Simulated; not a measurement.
Runs of the program on GaSe. It takes space group R3m (No. 160, trigonal). The conventional cell has a = 3.774 Å, b = 3.774 Å, c = 26.114 Å, α = 90.00°, β = 90.00°, γ = 120.00°. Se (site symmetry 3m) is surrounded by 3 Ga at 2.47 Å. Around Se (site symmetry 3m) lie 3 Ga at 2.47 Å. Ga (site symmetry 3m) is surrounded by 1 Ga at 2.44 Å and 3 Se at 2.47 Å. Ga (site symmetry 3m) has 1 Ga at 2.44 Å and 3 Se at 2.47 Å as nearest neighbours. Measurements of this composition are mostly on another form, of space group No. 187.

```csv
task,level,spin,k mesh,smearing,points for each segment of the path,gap on the mesh (eV),pressure (GPa),largest force (eV/Å)
single point,PBE,off,8 × 8 × 8,gaussian 0.013 eV,-,1.34,1.9,0.28
band structure,PBEsol,off,8 × 8 × 8,fermi-dirac 0.05 eV,14,(b),-0.5,(a)
band structure,LDA,"SOC, no magnetisation",6 × 6 × 6,fermi-dirac 0.05 eV,14,1.08,-2.2,0.14
single point,PBE,off,8 × 8 × 8,gaussian 0.014 eV,-,1.34,1.9,0.28
band structure,PBE,off,8 × 8 × 8,fermi-dirac 0.05 eV,14,1.34,1.9,0.28
```

Alike in all rows: potentials or basis built-in PAW; cell as given; cutoff (eV) 420.

**Question.** Fill in the values left out.

**Answer.** (a) 0.05; (b) 1.26.

Caveats: the PAW data sets come from PBE, with cores solved anew for the run's functional, which leaves a small shift of forces and pressure (some runs).

A k mesh can miss the band edges, and rows without SOC leave out spin-orbit coupling on Ga, Se.

Wall times with 4 atoms in the input: PBE single point (2 runs), 17 s each; PBE band structure, 31 s; PBEsol band structure, 32 s; LDA band structure with spin-orbit coupling, 3 min. They ran on one thread of Intel Xeon at 2.3 GHz. Launch command: `dft run input.yaml --threads 1 --pin off --max-ram 3584MiB --backend cpu --events-out ev --progress --plain --runs-dir out`. Each time covers all that its run computed. The hosts were shared, and the program was a development build.
